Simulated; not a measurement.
## YTlS2: clamped-ion strain scan

The calculation used an electronic-structure code, DFT PBE+D3(BJ), scalar-relativistic, plane waves, PAW. Cutoff 420 eV, Γ-centred 9×9×9 k-points, Gaussian smearing of 0.05 eV. Spin–orbit coupling is left out, which can shift energies with elements as heavy as these. No spin polarisation. Energies are free energies at this smearing, counted from the undisturbed cell; pressure is positive in compression.

The undisturbed cell (as given, not relaxed at this level; it stands at -1.3 GPa, and it needn't be the usual structure):

```
Y Tl S
1.0
     2.00991    1.16042    7.48822
    -2.00991    1.16042    7.48822
     0.00000   -2.32085    7.48822
Y Tl S
1 1 2
Direct
  0.00000 0.00000 0.00000
  0.50000 0.50000 0.50000
  0.73287 0.73287 0.73287
  0.26713 0.26713 0.26713
```

The cell is strained by ε times the Voigt pattern (1, -1, 0, 0, 0, 0) (xx, yy, zz, yz, xz, xy; engineering shear) with fractional coordinates fixed.

| ε | ΔE (meV/atom) |
| --- | --- |
| -0.0600 | 38.7 |
| -0.0450 | 21.7 |
| -0.0300 | 9.6 |
| 0.0000 | 0.0 |
| 0.0150 | 2.4 |
| 0.0300 | 9.4 |
| 0.0450 | 21.2 |
| 0.0600 | 37.7 |

Run times: 8 of the runs behind this (PBE+D3(BJ) single point; inputs of 4 atoms) needed 4.6 to 11 s of wall time each (median 11 s), on one thread (processor not recorded). Launch command: `dft run input.yaml --threads 1 --pin off --max-ram 1228MiB --backend cpu --events-out ev --progress --plain --runs-dir out`. The program was a development build.
